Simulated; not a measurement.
Runs of the program on TiAu. The structure is cubic, space group Pm-3m (No. 221). Conventional cell: a = 3.254 Å, b = 3.254 Å, c = 3.254 Å, α = 90.00°, β = 90.00°, γ = 90.00°. Around Au (site symmetry m-3m) lie 8 Ti at 2.82 Å. Ti (site symmetry m-3m) is surrounded by 8 Au at 2.82 Å. Measurements of this composition are mostly on another form, of space group No. 51.

| task | potentials or basis | spin | cell | k mesh | cutoff (eV) | basis error allowed | pressure (GPa) |
| --- | --- | --- | --- | --- | --- | --- | --- |
| band structure | all-electron PAW datasets made for the crystal | off | as given | 8 × 8 × 8 | 260 | - | -5.0 |
| band structure | all-electron LAPW, non-relativistic | off | as given | 8 × 8 × 8 | 245 | 0.001 eV/atom | 11.0 |
| relaxation of cell and atoms | all-electron LAPW, scalar-relativistic | off | relaxed to 10 GPa | 8 × 8 × 8 | - | 0.001 eV/atom | 10.0 |
| band structure | all-electron LAPW, inner shells corrected to Dirac's equation | off | as given | 8 × 8 × 8 | 244 | 0.001 eV/atom | -4.9 |
| band structure | all-electron LAPW, relativistic spinors | SOC, no magnetisation | as given | 6 × 6 × 6 | 246 | 0.001 eV/atom | (a) |

Alike in all rows: level PBEsol; smearing fermi-dirac 0.05 eV.

Problem. Estimate the missing entries.

Solution. (a) -5.7.

Caveats: relativity is left out, which matters for the heavier elements (some runs); the k mesh is thin for a metal, which can move the energy by tens of meV per atom (some runs).

The runs don't all hold the same shells in valence.

Wall time of the runs with 2 atoms in the input: PBEsol band structure (3 runs), 10 to 15 s each; PBEsol cell relaxation, 38 s; PBEsol band structure with spin-orbit coupling, 83 s. They ran on one thread of AMD EPYC 7R43 (Zen 3). Launch command: `dft run input.yaml --threads 1 --pin off --max-ram 3072MiB --backend cpu --events-out ev --progress --plain --runs-dir out`. This isn't a like-for-like benchmark. The hosts were shared with other jobs. The program was a development build.
